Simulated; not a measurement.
A sound run on AlIr (Pm-3m), total moment held at 0.4 μB (DFT, LDA, PAW with the program's default frozen-core files, scalar-relativistic):

```yaml
crystal:
  lattice:
    - [2.99455485, 0.0, 0.0]
    - [0.0, 2.99455485, 0.0]
    - [0.0, 0.0, 2.99455485]
  atoms:
    - { symbol: Al, position: [0.0, 0.0, 0.0] }
    - { symbol: Ir, position: [0.5, 0.5, 0.5], spin: 0.4 }
magnetization:
  spin_polarized: true
  initial_magnetization: 0.4
  spin_locking: { lock_magnetization: hard }
kpoints:
  mp_grid: { grid: [11, 11, 11] }
scf:
  occupations: { method: fermi_dirac, width: 0.03 }
  lower_state_search: "off"
hamiltonian:
  xc: lda
  pseudopotentials: { kind: paw }
output:
  forces: true
  stress: true
  eigenvalues: true
```

It converged in 8 iterations. Site moments (μB): Al1 0.02, Ir2 0.30. Cell moment 0.40 μB. Pressure -3.85 GPa.

The input is then changed, output keys apart:

```diff
-  occupations: { method: fermi_dirac, width: 0.03 }
+  occupations: { method: cold, width: 0.15 }
+  hubbard: { sites: [{ species: Ir, l: d, u_eff: 1.0 }], double_counting: amf }
```

Q: How does the run end?

A: Self-consistency was reached. Free energy -12178.0133 eV against -12177.9951 eV (not comparable, since the functional, the files or the filling changed), cell moment 0.40 μB, pressure -3.90 GPa.
```
Warning: output.stress: scf.convergence.dr2_threshold = 1e-7 eV (the SCF's general default) is looser than the 2e-10 eV advised for a printed stress (1e-10 eV for each atom of the cell: 2). What an SCF threshold leaves in a stress goes as its square root, and in the free energy as the threshold itself, and one threshold admits the most on a small cell: of the crystals measured, under no hybrid fun …
Al: projections on atomic orbitals take those of the free atom [Ne] 3s2 3p1, of charge +0.00 (hamiltonian.pseudopotentials.projection_atoms); the dataset's partial waves leave at most 3.3e-8 of an orbital's norm unspanned inside its sphere
Ir: projections on atomic orbitals take those of the free atom [Kr 4d10 4f14] 5s2 5p6 5d7 6s2, of charge +0.00 (hamiltonian.pseudopotentials.projection_atoms); the dataset's partial waves leave at most 8.4e-5 of an orbital's norm unspanned inside its sphere
Engine: dft
Pseudopotentials: kind: paw
Pseudopotential: Al, paw, valence charge 3, recommended cutoff 420 eV (normal), Al.paw
Pseudopotential: Ir, paw, valence charge 17, recommended cutoff 420 eV (normal), Ir.paw
Functional definition: SPW92
  exchange = slater_x
  correlation = pw_c
Crystal: 2 atoms, lattice volume = 26.853 Å³
Basis set: ecut = 420 eV, 515 PW (Γ)
Bands: 15, of which v1, the nominal top of the filled ones, is band 10 counted from 1 (9 counted from 0)
Symmetry: 48 space group operations
Space group: Pm-3m (ITA 221), of the structure as read, at distance tolerance 3.0e-5 Å
Magnetic group: BNS 221.92 (UNI 1594), of the structure as read, at distance tolerance 3.0e-5 Å
k-points: 56 of 1331
Non-local potential: Al, projectors of the file, l = 0: 2, l = 1: 2, l = 2: 1
Non-local potential: Ir, projectors of the file, l = 0: 3, l = 1: 2, l = 2: 2, l = 3: 1
PAW form: soft (Blöchl's): semilocal exchange-correlation on the pseudo side does not see the compensation charge
[...]
  E_smearing   = -0.002449  (= −TS)
  E_closure    = -0.000000  (closes the sum)
  Σ components = -12178.013293   (vs F -12178.013293, Δ=0.00e0)
DFT+U double counting: amf (around mean field; hamiltonian.hubbard.double_counting)
--- Forces (eV/Å), atoms counted from 1 ---
  atom   1  Al    -0.00000000     0.00000000     0.00000000
  atom   2  Ir     0.00000000    -0.00000000     0.00000000
  max |Σ_I F_I| component: 9.20e-30 eV/Å
--- Stress (GPa, compression-positive) ---
       -3.897381       0.000000      -0.000000
        0.000000      -3.897381       0.000000
        0.000000       0.000000      -3.897381
  P = ⅓ Tr σ = -3.8974 GPa (-38.974 kbar)
--- Band table (eV; the first three rows and the last of 112) ---
  k-point 0 ↑: bands = ["-74.1067", "-30.9139", "-30.9139", "-30.9139", "6.3551", "12.7711", "12.7711", "16.8117", "16.8117", "16.8117", "22.8170", "22.8170", "22.8170", "28.4897", "28.4897"]
  k-point 1 ↑: bands = ["-74.1063", "-30.9265", "-30.9128", "-30.9128", "6.5224", "12.8251", "12.8383", "16.5972", "16.5972", "16.8335", "22.0339", "23.1530", "23.1530", "28.0536", "28.8922"]
  k-point 2 ↑: bands = ["-74.1051", "-30.9605", "-30.9101", "-30.9101", "7.0104", "12.9656", "12.9752", "16.0999", "16.0999", "16.8927", "20.5862", "24.0121", "24.0121", "27.0499", "29.2565"]
  k-point 55 ↓: bands = ["-73.9344", "-30.8511", "-30.8510", "-30.8510", "11.8783", "12.0218", "12.0218", "18.3789", "18.3789", "19.7747", "19.8793", "21.1150", "21.1150", "25.6086", "26.4640"]
Occupation matrices written to <dir>
```

Cost: of two timed runs behind this (inputs of 2 atoms), the shorter took 2.5 s of wall time and the longer 6.2 s, on one thread of Intel Xeon Platinum 8375C (Ice Lake). Launch command: `dft run input.yaml --threads 1 --pin off --max-ram 3072MiB --backend cpu --events-out ev --progress --plain --runs-dir out`. The hosts were shared, so the times are rough. The program was a development build.
